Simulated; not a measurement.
# SrClF (P4/nmm): the equilibrium volume, part 2 of 2

Aim: the volume at which the pressure of SrClF (P4/nmm) vanishes.

DFT PBEsol, scalar-relativistic, plane waves, PAW.

**3. Full relaxation**

Contents of input.yaml:

```yaml
crystal:
  lattice:
    - [4.12962675, 0.0, 0.0]
    - [0.0, 4.12962675, 0.0]
    - [0.0, 0.0, 6.9766112]
  atoms:
    - { symbol: Sr, position: [0.0, 0.5, 0.79949823] }
    - { symbol: Sr, position: [0.5, 0.0, 0.20050177] }
    - { symbol: Cl, position: [0.5, 0.0, 0.64490334] }
    - { symbol: Cl, position: [0.0, 0.5, 0.35509666] }
    - { symbol: F, position: [0.5, 0.5, 0.0] }
    - { symbol: F, position: [0.0, 0.0, 0.0] }
basis:
  ecutwfc: 420
kpoints:
  mp_grid: { grid: [6, 6, 4] }
hamiltonian:
  xc: pbesol
scf:
  occupations: { method: gaussian, width: 0.02 }
output:
  forces: true
  stress: true
  eigenvalues: true
  write_density: true
  write_potential: true
  elf: true
  volumetric_format: npy
relax:
  adjacent_minimum: "off"
  f_tol: 0.005
  max_steps: 80
  cell: { stress_tol: 0.05 }
```

The run is started by

```
$ dft run input.yaml --threads 8 --pin off --max-ram 14336MiB --backend cpu --events-out ev --progress --plain --runs-dir out
```

The log of the run:

```text
Warning: RAYON_NUM_THREADS=8 ignored (pool sized by the plan → 8); use --threads N
Engine: dft, x86_64-unknown-linux-gnu
Pseudopotentials: kind: paw
Pseudopotential: Sr, paw, valence charge 10, recommended cutoff 420 eV (normal), Sr.paw
Pseudopotential: Cl, paw, valence charge 7, recommended cutoff 420 eV (normal), Cl.paw
Pseudopotential: F, paw, valence charge 7, recommended cutoff 420 eV (normal), F.paw
Functional definition: PBEsol
  exchange = pbesol_x
  correlation = pbesol_c
Crystal: 6 atoms, lattice volume = 118.978 Å³
Basis set: ecut = 420 eV, 2327 PW (Γ), exchange–correlation on 60×60×96 points (8 copies of the dense FFT grid, shifted against one another)
Bands: 30, of which v1, the nominal top of the filled ones, is band 24 counted from 1 (23 counted from 0)
Symmetry: 16 space group operations
Space group: P4/nmm (ITA 129), of the structure as read, at distance tolerance 4.9e-5 Å
k-points: 30 of 144
Non-local potential: Sr, projectors of the file, l = 0: 3, l = 1: 2, l = 2: 2
Non-local potential: Cl, projectors of the file, l = 0: 2, l = 1: 2, l = 2: 2
Non-local potential: F, projectors of the file, l = 0: 2, l = 1: 2, l = 2: 1
PAW form: soft (Blöchl's): semilocal exchange-correlation on the pseudo side does not see the compensation charge
PAW frozen core: Sr, regenerated for the run's functional, and the local potential with it (the file was generated under x = pbe(κ = 0.804, μ = 0.2195149727645171), c = pbe(β = 0.06672455060314922))
PAW frozen core: Cl, regenerated for the run's functional, and the local potential with it (the file was generated under x = pbe(κ = 0.804, μ = 0.2195149727645171), c = pbe(β = 0.06672455060314922))
PAW frozen core: F, regenerated for the run's functional, and the local potential with it (the file was generated under x = pbe(κ = 0.804, μ = 0.2195149727645171), c = pbe(β = 0.06672455060314922))
PAW one-centre angular grid: Sr, 110 points (default); XC on 64 Gauss nodes
PAW one-centre angular grid: Cl, 110 points (default); XC on 64 Gauss nodes
PAW one-centre angular grid: F, 110 points (default); XC on 64 Gauss nodes
Initial density: superposition of atomic densities (neutral atoms: chi_scale 0, normalization atom), corrected by the library's trained network
Initial wavefunctions: pseudopotential atomic-orbital guess
Functional: x = pbesol(κ = 0.804, μ = 0.12345679012345678), c = pbesol(β = 0.046)
SCF iter   1: F=—  HF=-10721.033377 eV  |F-HF|=—  |Δ(HF+E_count)|=         —  Δρ=9.33e-3  dr2=7.74e-2  ethr=1.77e-3  ⟨swp⟩=10.7  Hψ=5554  notcnv=0
preconditioner: auto → Resta (q_TF=auto, 2.345 Å⁻¹)  ε∞=3.1  [insulator: Δε(μ)=5.654 eV  Ē_g=15.425 eV  σ=0.020 eV  W_gap=1.00  n_scr=28 (ndim 8)  ℏωp=22.6 eV  f_vac=0.002  D(μ)=0.00/eV (n_scr^D=0)  ε∞_Penn≈3.1]
SCF iter   2: F=—  HF=-10721.012922 eV  |F-HF|=—  |Δ(HF+E_count)|=   2.05e-2  Δρ=2.41e-3  dr2=5.44e-3  ethr=1.61e-4  ⟨swp⟩=2.8  Hψ=1990  notcnv=0  defer=46
SCF iter   3: F=—  HF=-10721.012062 eV  |F-HF|=—  |Δ(HF+E_count)|=   8.60e-4  Δρ=9.19e-4  dr2=1.10e-3  ethr=1.13e-5  ⟨swp⟩=2.2  Hψ=1350  notcnv=0  defer=47
SCF iter   4: F=—  HF=-10721.012082 eV  |F-HF|=—  |Δ(HF+E_count)|=   1.94e-5  Δρ=4.27e-4  dr2=2.78e-4  ethr=2.28e-6  ⟨swp⟩=1.0  Hψ=853  notcnv=0  defer=47
SCF iter   5: F=—  HF=-10721.012085 eV  |F-HF|=—  |Δ(HF+E_count)|=   3.54e-6  Δρ=9.44e-5  dr2=1.40e-5  ethr=5.79e-7  ⟨swp⟩=2.0  Hψ=1037  notcnv=0  defer=47
SCF iter   6: F=—  HF=-10721.012051 eV  |F-HF|=—  |Δ(HF+E_count)|=   3.46e-5  Δρ=1.13e-5  dr2=1.68e-7  ethr=2.91e-8  ⟨swp⟩=2.1  Hψ=1273  notcnv=0  defer=47
SCF iter   7: F=-10721.012051 eV  HF=-10721.012051 eV  |F-HF|=1.42e-9  |Δ(HF+E_count)|=   1.31e-7  Δρ=2.41e-6  dr2=7.62e-9  ethr=2.08e-10  ⟨swp⟩=15.7  Hψ=7586  notcnv=0
SCF 1 converged in 7 iterations: F = -10721.012051 eV  dr2 = 7.62e-9
relax step   1: F+E_penalty+E_count = -10721.01205076 eV  Δ(F+E_penalty+E_count) = +0.000e0 eV  max|allowed force component| = 6.760e-2 eV/Å  Δτ_max = 0.0000 Å  P = -1.622 GPa  Ω = 118.978 Å³  (7 SCF iters, dr2 threshold 1.00e-7 eV, accepted)
Crystal: 6 atoms, lattice volume = 114.550 Å³
Basis set: ecut = 420 eV, 2239 PW (Γ), exchange–correlation on 60×60×96 points (8 copies of the dense FFT grid, shifted against one another)
Initial density: handed on by an earlier stage of this run
Initial wavefunctions: those handed on with the density
iter 1 solved again at ethr=3.15e-5 eV; its pass at ethr=3.10e-3 eV (dr2=1.51e-2 eV) is discarded
SCF iter   1: F=—  HF=-10721.039956 eV  |F-HF|=—  |Δ(HF+E_count)|=         —  Δρ=2.75e-3  dr2=1.54e-2  ethr=3.15e-5  ⟨swp⟩=2.4  Hψ=5069  notcnv=0
preconditioner: auto → Resta (q_TF=auto, 2.360 Å⁻¹)  ε∞=3.2  [insulator: Δε(μ)=5.674 eV  Ē_g=15.596 eV  σ=0.020 eV  W_gap=1.00  n_scr=20 (ndim 8)  ℏωp=23.0 eV  f_vac=0.000  D(μ)=0.00/eV (n_scr^D=0)  ε∞_Penn≈3.2]
SCF iter   2: F=—  HF=-10721.035429 eV  |F-HF|=—  |Δ(HF+E_count)|=   4.53e-3  Δρ=1.60e-3  dr2=2.83e-3  ethr=3.15e-5  ⟨swp⟩=3.0  Hψ=1563  notcnv=0
SCF iter   3: F=—  HF=-10721.034535 eV  |F-HF|=—  |Δ(HF+E_count)|=   8.94e-4  Δρ=6.12e-4  dr2=7.27e-4  ethr=5.90e-6  ⟨swp⟩=2.5  Hψ=1588  notcnv=0
SCF iter   4: F=—  HF=-10721.034324 eV  |F-HF|=—  |Δ(HF+E_count)|=   2.11e-4  Δρ=2.04e-4  dr2=4.03e-5  ethr=1.51e-6  ⟨swp⟩=2.0  Hψ=1528  notcnv=0
SCF iter   5: F=—  HF=-10721.034299 eV  |F-HF|=—  |Δ(HF+E_count)|=   2.51e-5  Δρ=4.65e-5  dr2=1.57e-6  ethr=8.39e-8  ⟨swp⟩=2.7  Hψ=1626  notcnv=0
SCF iter   6: F=-10721.034300 eV  HF=-10721.034300 eV  |F-HF|=4.48e-8  |Δ(HF+E_count)|=   1.41e-6  Δρ=7.30e-6  dr2=5.32e-8  ethr=1.25e-9  ⟨swp⟩=12.4  Hψ=7808  notcnv=0
SCF 2 converged in 6 iterations: F = -10721.034300 eV  dr2 = 5.32e-8
relax step   2: F+E_penalty+E_count = -10721.03430026 eV  Δ(F+E_penalty+E_count) = -2.225e-2 eV  max|allowed force component| = 4.289e-2 eV/Å  Δτ_max = 0.0086 Å  P = +0.536 GPa  Ω = 114.550 Å³  energy of the carried Pulay correction = +6.190e-3 eV  (6 SCF iters, dr2 threshold 6.00e-7 eV, accepted)
Crystal: 6 atoms, lattice volume = 115.568 Å³
Basis set: ecut = 420 eV, 2287 PW (Γ), exchange–correlation on 60×60×96 points (8 copies of the dense FFT grid, shifted against one another)
iter 1 solved again at ethr=1.11e-6 eV; its pass at ethr=3.10e-3 eV (dr2=5.31e-4 eV) is discarded
SCF iter   1: F=—  HF=-10721.034812 eV  |F-HF|=—  |Δ(HF+E_count)|=         —  Δρ=5.69e-4  dr2=6.26e-4  ethr=1.11e-6  ⟨swp⟩=2.6  Hψ=4835  notcnv=0
preconditioner: auto → Resta (q_TF=auto, 2.357 Å⁻¹)  ε∞=3.2  [insulator: Δε(μ)=5.739 eV  Ē_g=15.616 eV  σ=0.020 eV  W_gap=1.00  n_scr=28 (ndim 8)  ℏωp=22.9 eV  f_vac=0.001  D(μ)=0.00/eV (n_scr^D=0)  ε∞_Penn≈3.2]
SCF iter   2: F=—  HF=-10721.034621 eV  |F-HF|=—  |Δ(HF+E_count)|=   1.91e-4  Δρ=3.55e-4  dr2=1.29e-4  ethr=1.11e-6  ⟨swp⟩=2.8  Hψ=1629  notcnv=0
SCF iter   3: F=—  HF=-10721.034539 eV  |F-HF|=—  |Δ(HF+E_count)|=   8.18e-5  Δρ=1.33e-4  dr2=3.53e-5  ethr=2.69e-7  ⟨swp⟩=2.7  Hψ=1630  notcnv=0
SCF iter   4: F=—  HF=-10721.034528 eV  |F-HF|=—  |Δ(HF+E_count)|=   1.05e-5  Δρ=3.88e-5  dr2=1.38e-6  ethr=7.36e-8  ⟨swp⟩=2.3  Hψ=1512  notcnv=0
SCF iter   5: F=-10721.034529 eV  HF=-10721.034529 eV  |F-HF|=4.19e-8  |Δ(HF+E_count)|=   4.91e-7  Δρ=8.02e-6  dr2=6.40e-8  ethr=1.25e-9  ⟨swp⟩=12.5  Hψ=7748  notcnv=0
SCF 3 converged in 5 iterations: F = -10721.034529 eV  dr2 = 6.40e-8
relax step   3: F+E_penalty+E_count = -10721.03452885 eV  Δ(F+E_penalty+E_count) = -2.286e-4 eV  max|allowed force component| = 3.595e-3 eV/Å  Δτ_max = 0.0014 Å  P = -0.024 GPa  Ω = 115.568 Å³  energy of the carried Pulay correction = +4.747e-3 eV  (5 SCF iters, dr2 threshold 6.00e-7 eV, accepted)
Initial wavefunctions: pseudopotential atomic-orbital guess (no wavefunctions were taken with the density)
iter 1 solved again at ethr=2.35e-6 eV; its pass at ethr=3.10e-3 eV (dr2=1.13e-3 eV) is discarded
SCF iter   1: F=—  HF=-10721.030581 eV  |F-HF|=—  |Δ(HF+E_count)|=         —  Δρ=1.74e-4  dr2=5.20e-6  ethr=2.35e-6  ⟨swp⟩=3.2  Hψ=7644  notcnv=0
eigensolver tolerance schedule: the retry pair's looser diagonalisation over-reported the residual by 215.91 of it (diagonalisation noise at 0.20 of the residual, at the tolerance the schedule requests for it); recorded, not acted on — ethr = c·dr2/N_el stays at c = 1.0e-1
preconditioner: auto → Resta (q_TF=auto, 2.357 Å⁻¹)  ε∞=3.2  [insulator: Δε(μ)=5.728 eV  Ē_g=15.607 eV  σ=0.020 eV  W_gap=1.00  n_scr=28 (ndim 8)  ℏωp=22.9 eV  f_vac=0.001  D(μ)=0.00/eV (n_scr^D=0)  ε∞_Penn≈3.2]
SCF iter   2: F=—  HF=-10721.030538 eV  |F-HF|=—  |Δ(HF+E_count)|=   4.26e-5  Δρ=7.45e-5  dr2=1.56e-6  ethr=1.08e-8  ⟨swp⟩=2.0  Hψ=1594  notcnv=0
SCF iter   3: F=—  HF=-10721.030541 eV  |F-HF|=—  |Δ(HF+E_count)|=   2.63e-6  Δρ=3.64e-5  dr2=1.91e-7  ethr=3.26e-9  ⟨swp⟩=2.0  Hψ=1104  notcnv=0
SCF iter   4: F=—  HF=-10721.030541 eV  |F-HF|=—  |Δ(HF+E_count)|=   2.53e-7  Δρ=1.18e-6  dr2=1.45e-9  ethr=3.98e-10  ⟨swp⟩=2.1  Hψ=1413  notcnv=0
SCF iter   5: F=—  HF=-10721.030541 eV  |F-HF|=—  |Δ(HF+E_count)|=   1.07e-9  Δρ=4.06e-7  dr2=2.22e-10  ethr=3.03e-12  ⟨swp⟩=2.2  Hψ=1657  notcnv=0
SCF iter   6: F=-10721.030541 eV  HF=-10721.030541 eV  |F-HF|=5.46e-12  |Δ(HF+E_count)|=  1.49e-10  Δρ=1.32e-7  dr2=2.15e-11  ethr=1.00e-12  ⟨swp⟩=7.3  Hψ=4921  notcnv=0
SCF 4 converged in 6 iterations: F = -10721.030541 eV  dr2 = 2.15e-11
relax step   4: F+E_penalty+E_count = -10721.03054114 eV  Δ(F+E_penalty+E_count) = +3.988e-3 eV  max|allowed force component| = 3.924e-3 eV/Å  Δτ_max = 0.0000 Å  P = -0.099 GPa  Ω = 115.568 Å³  stress off target by 1.08e-1 GPa  SCF on the basis re-selected at this cell (its energy is not comparable with the rows above)  (6 SCF iters)
basis re-selected at this cell: Δ(F+E_penalty+E_count) = +3.988e-3 eV, ΔP = -0.074 GPa vs the last step (what re-selecting the basis moved, of the pressure what is left beyond the Pulay correction that the steps carried, after the strain that the cell walked since its last selection, with what the two solves' SCF thresholds leave and, on support functions, any second-order correction that the steps lacked; it is no measure of the basis error at this ecutwfc). This SCF's stress stands 1.08e-1 GPa from its target on what of the cell is left free (relax.cell.stress_tol is 5.00e-2 GPa) and its largest allowed force component is 3.92e-3 eV/Å (relax.f_tol is 5.00e-3 eV/Å): not within both, so this SCF does not close the relaxation
Crystal: 6 atoms, lattice volume = 115.374 Å³
iter 1 solved again at ethr=6.30e-8 eV; its pass at ethr=3.10e-3 eV (dr2=3.02e-5 eV) is discarded
SCF iter   1: F=—  HF=-10721.030931 eV  |F-HF|=—  |Δ(HF+E_count)|=         —  Δρ=1.29e-4  dr2=3.59e-5  ethr=6.30e-8  ⟨swp⟩=2.9  Hψ=4615  notcnv=0
preconditioner: auto → Resta (q_TF=auto, 2.357 Å⁻¹)  ε∞=3.2  [insulator: Δε(μ)=5.723 eV  Ē_g=15.611 eV  σ=0.020 eV  W_gap=1.00  n_scr=20 (ndim 8)  ℏωp=22.9 eV  f_vac=0.001  D(μ)=0.00/eV (n_scr^D=0)  ε∞_Penn≈3.2]
SCF iter   2: F=—  HF=-10721.030881 eV  |F-HF|=—  |Δ(HF+E_count)|=   5.07e-5  Δρ=7.43e-5  dr2=6.40e-6  ethr=6.30e-8  ⟨swp⟩=2.7  Hψ=1617  notcnv=0
SCF iter   3: F=—  HF=-10721.030875 eV  |F-HF|=—  |Δ(HF+E_count)|=   5.65e-6  Δρ=2.85e-5  dr2=1.61e-6  ethr=1.33e-8  ⟨swp⟩=2.7  Hψ=1628  notcnv=0
SCF iter   4: F=—  HF=-10721.030874 eV  |F-HF|=—  |Δ(HF+E_count)|=   4.57e-7  Δρ=9.68e-6  dr2=9.16e-8  ethr=3.36e-9  ⟨swp⟩=2.4  Hψ=1506  notcnv=0
SCF iter   5: F=-10721.030875 eV  HF=-10721.030875 eV  |F-HF|=2.91e-9  |Δ(HF+E_count)|=   2.06e-8  Δρ=2.08e-6  dr2=3.32e-9  ethr=6.08e-11  ⟨swp⟩=10.1  Hψ=6505  notcnv=0
SCF 5 converged in 5 iterations: F = -10721.030875 eV  dr2 = 3.32e-9
relax step   5: F+E_penalty+E_count = -10721.03087451 eV  Δ(F+E_penalty+E_count) = -3.334e-4 eV  max|allowed force component| = 6.482e-4 eV/Å  Δτ_max = 0.0006 Å  P = -0.002 GPa  Ω = 115.374 Å³  energy of the carried Pulay correction = +2.716e-4 eV  (5 SCF iters, dr2 threshold 2.92e-8 eV, accepted)
iter 1 solved again at ethr=1.93e-6 eV; its pass at ethr=3.10e-3 eV (dr2=9.24e-4 eV) is discarded
SCF iter   1: F=—  HF=-10721.030634 eV  |F-HF|=—  |Δ(HF+E_count)|=         —  Δρ=1.45e-5  dr2=5.54e-8  ethr=1.93e-6  ⟨swp⟩=3.2  Hψ=7729  notcnv=0
eigensolver tolerance schedule: the retry pair's looser diagonalisation over-reported the residual by 16683.50 of it (diagonalisation noise at an unbounded share of the residual, at the tolerance the schedule requests for it); recorded, not acted on — ethr = c·dr2/N_el stays at c = 1.0e-1
preconditioner: auto → Resta (q_TF=auto, 2.357 Å⁻¹)  ε∞=3.2  [insulator: Δε(μ)=5.725 eV  Ē_g=15.613 eV  σ=0.020 eV  W_gap=1.00  n_scr=20 (ndim 8)  ℏωp=22.9 eV  f_vac=0.001  D(μ)=0.00/eV (n_scr^D=0)  ε∞_Penn≈3.2]
SCF iter   2: F=—  HF=-10721.030591 eV  |F-HF|=—  |Δ(HF+E_count)|=   4.32e-5  Δρ=6.58e-6  dr2=2.89e-8  ethr=1.15e-10  ⟨swp⟩=4.0  Hψ=2649  notcnv=0
SCF iter   3: F=—  HF=-10721.030591 eV  |F-HF|=—  |Δ(HF+E_count)|=   1.85e-9  Δρ=3.70e-6  dr2=4.15e-9  ethr=6.03e-11  ⟨swp⟩=2.0  Hψ=1102  notcnv=0
SCF iter   4: F=—  HF=-10721.030591 eV  |F-HF|=—  |Δ(HF+E_count)|=   2.33e-9  Δρ=4.14e-7  dr2=2.19e-10  ethr=8.65e-12  ⟨swp⟩=2.0  Hψ=1475  notcnv=0
SCF iter   5: F=-10721.030591 eV  HF=-10721.030591 eV  |F-HF|=1.09e-11  |Δ(HF+E_count)|=  2.36e-11  Δρ=1.98e-7  dr2=5.06e-11  ethr=1.00e-12  ⟨swp⟩=7.7  Hψ=4920  notcnv=0
SCF 6 converged in 5 iterations: F = -10721.030591 eV  dr2 = 5.06e-11
relax step   6: F+E_penalty+E_count = -10721.03059055 eV  Δ(F+E_penalty+E_count) = +2.840e-4 eV  max|allowed force component| = 6.576e-4 eV/Å  Δτ_max = 0.0000 Å  P = -0.005 GPa  Ω = 115.374 Å³  stress off target by 1.31e-2 GPa  SCF on the basis re-selected at this cell (its energy is not comparable with the rows above)  (5 SCF iters)
basis re-selected at this cell: Δ(F+E_penalty+E_count) = +2.840e-4 eV, ΔP = -0.003 GPa vs the last step (what re-selecting the basis moved, of the pressure what is left beyond the Pulay correction that the steps carried, after the strain that the cell walked since its last selection, with what the two solves' SCF thresholds leave and, on support functions, any second-order correction that the steps lacked; it is no measure of the basis error at this ecutwfc). This SCF's stress stands 1.31e-2 GPa from its target on what of the cell is left free (relax.cell.stress_tol is 5.00e-2 GPa) and its largest allowed force component is 6.58e-4 eV/Å (relax.f_tol is 5.00e-3 eV/Å): within both
SCF converged after 5 iterations
Free energy (F): -10721.030591 eV
Harris-Foulkes:  -10721.030591 eV  (|F-HF|=1.09e-11)
Internal energy: -10721.030591 eV  (E = F + TS)
E sigma→0 (E₀):  -10721.030591 eV
Fermi energy:    7.615303 eV
--- Per-component energies (eV) ---
  E_band       = -234.908046
  E_kinetic    = 1228.278257
  E_local      = -3042.741009  (includes V_loc(G=0)·N_el)
  E_nonlocal   = 612.311203
  E_hartree    = 975.051041
  E_xc         = -715.834695
  E_vxc        = -773.031151  (∫ρ·V_xc dr)
  E_paw        = -6960.091979  (= ΣΔE_a)
  E_vpaw       = -209.831774  (= ΣTr[D̂ρ^β])
  E_aug_tail   = 0.004279  (compensation charges beyond the density's cutoff)
  E_ewald      = -2818.518133
  E_core_change = 0.510444  (= ΣΔE_core)
  E_smearing   = -0.000000  (= −TS)
  E_closure    = 0.000000  (closes the sum)
  Σ components = -10721.030591   (vs F -10721.030591, Δ=0.00e0)
--- Forces (eV/Å), atoms counted from 1 ---
  atom   1  Sr     0.00000000     0.00000000     0.00045138
  atom   2  Sr    -0.00000000     0.00000000    -0.00045138
  atom   3  Cl     0.00000000     0.00000000    -0.00065762
  atom   4  Cl    -0.00000000     0.00000000     0.00065762
  atom   5  F     -0.00000000     0.00000000     0.00000000
  atom   6  F      0.00000000     0.00000000     0.00000000
  max |Σ_I F_I| component: 7.05e-18 eV/Å
--- Stress (GPa, compression-positive) ---
       -0.001039       0.000000      -0.000000
        0.000000      -0.001039       0.000000
       -0.000000       0.000000      -0.013095
  P = ⅓ Tr σ = -0.0051 GPa (-0.051 kbar)
--- Band table (eV; the first three rows and the last of 30) ---
  k-point 0: bands = ["-26.9339", "-26.8812", "-16.1573", "-15.7514", "-9.1024", "-9.0272", "-9.0272", "-8.9161", "-8.8847", "-8.8847", "-7.6374", "-7.5432", "1.7512", "1.8709", "1.8709", "2.1513", "2.9538", "2.9538", "3.3182", "3.7624", "3.7624", "4.7394", "4.7528", "4.7528", "10.4778", "10.8907", "12.0777", "12.4432", "12.6378", "13.0654"]
  k-point 1: bands = ["-26.9330", "-26.8821", "-16.1574", "-15.7514", "-9.1977", "-9.0233", "-9.0233", "-8.8887", "-8.8887", "-8.8046", "-7.6562", "-7.5322", "1.6971", "1.8720", "1.8720", "2.1487", "2.9106", "2.9106", "3.4666", "3.8415", "3.8415", "4.4850", "4.7232", "4.7232", "10.7001", "11.3180", "12.0514", "12.5462", "12.7282", "13.2591"]
  k-point 2: bands = ["-26.9321", "-26.8830", "-16.1576", "-15.7514", "-9.2562", "-9.0191", "-9.0191", "-8.8930", "-8.8930", "-8.7291", "-7.6753", "-7.5218", "1.6442", "1.8728", "1.8728", "2.1464", "2.8724", "2.8724", "3.7415", "3.9203", "3.9203", "4.1110", "4.6888", "4.6888", "11.2965", "11.3063", "11.9741", "12.5942", "12.8739", "13.2440"]
  k-point 29: bands = ["-26.8740", "-26.8740", "-16.0820", "-16.0820", "-9.0978", "-9.0978", "-9.0910", "-9.0910", "-8.7472", "-8.7472", "-7.5973", "-7.5973", "1.4853", "1.4853", "2.4776", "2.4776", "2.9698", "2.9698", "3.0411", "3.0411", "4.1609", "4.1609", "4.2971", "4.2971", "13.1507", "13.1507", "13.3307", "13.3307", "14.3020", "14.3020"]
--- Relaxed structure (4 steps of the walk, 4 accepted, 2 SCFs on fresh bases) ---
  F+E_penalty+E_count = -10721.03059055 eV   max|allowed force component| = 6.576e-4 eV/Å   (the final SCF, on the basis selected at the relaxed cell)
  cell:  # Å, volume = 115.3743 Å³
    - [4.08519636733618, 5.4576165953431e-34, 0.0]
    - [5.4576165953431e-34, 4.08519636733618, 0.0]
    - [0.0, 0.0, 6.913267801924751]
  atoms:
    - { symbol: Sr, position: [-3.947133559080672e-37, 0.49999999999999994, 0.7986839871266285] }
    - { symbol: Sr, position: [0.49999999999999994, 3.9850867663790876e-38, 0.20131601287337147] }
    - { symbol: Cl, position: [0.49999999999999994, -5.692981094821159e-39, 0.643623692835921] }
    - { symbol: Cl, position: [-3.5827827690117115e-36, 0.49999999999999994, 0.35637630716407903] }
    - { symbol: F, position: [0.49999999999999994, 0.49999999999999994, 7.770263681065893e-21] }
    - { symbol: F, position: [2.5884087377817705e-36, 5.6929810948279406e-39, 7.770263681065451e-21] }
```

Wall time 5.3 s (8 threads of Intel Xeon Platinum 8488C (Sapphire Rapids), shared host); peak memory 0.62 GiB.

Relaxation path:

| step | energy from step 1 (meV/atom) | largest force component (eV/Å) | pressure (GPa) | volume (Å³/atom) |
| --- | --- | --- | --- | --- |
| 1 | 0.0 | 0.068 | -1.62 | 19.830 |
| 2 | -3.7 | 0.043 | 0.54 | 19.092 |
| 3 | -3.7 | 0.004 | -0.02 | 19.261 |
| 4 | -3.1 | 0.004 | -0.10 | 19.261 |
| 5 | -3.1 | 0.001 | 0.00 | 19.229 |
| 6 | -3.1 | 0.001 | -0.01 | 19.229 |

Step 1 is the start. Step 4 repeats a cell on a basis chosen anew, so the energy can jump there without a move. Step 6 repeats the geometry before it on a plane-wave basis chosen anew for the final cell, which leaves the energy as it was. The run keeps the 16 symmetry operations that it found, so it can't reach a distortion that breaks them.

This gives: volume 19.229 Å³/atom, pressure -0.01 GPa, mesh gap 5.73 eV.

**4. The cell, before and after**

The cell before and after:

| cell as typed | before | after | change |
| --- | --- | --- | --- |
| a (Å) | 4.130 | 4.085 | -1.1 % |
| b (Å) | 4.130 | 4.085 | -1.1 % |
| c (Å) | 6.977 | 6.913 | -0.9 % |
| volume (Å³/atom) | 19.830 | 19.229 | -3.0 % |
| shortest distance (Å) | 2.494 | 2.472 | -0.9 % |
| space group | P4/nmm | P4/nmm | same |

**5. Outcome**

What follows sums up all 2 parts. Changes of volume or cell count from the first structure of part 1.

| quantity | value |
| --- | --- |
| volume | 19.229 Å³/atom |
| pressure | -0.01 GPa |
| conventional cell | a = 4.085 Å, b = 4.085 Å, c = 6.913 Å, α = 90.00°, β = 90.00°, γ = 90.00° |
| gap on the mesh | 5.73 eV |

In words: From the first run shown, the volume went from 19.83 to 19.23 Å³/atom (-3.0 %) in 2 runs, where the pressure is zero within 0.01 GPa.

These are semilocal Kohn-Sham gaps, which aren't the measured quantity. Such gaps usually fall short of the measured ones.
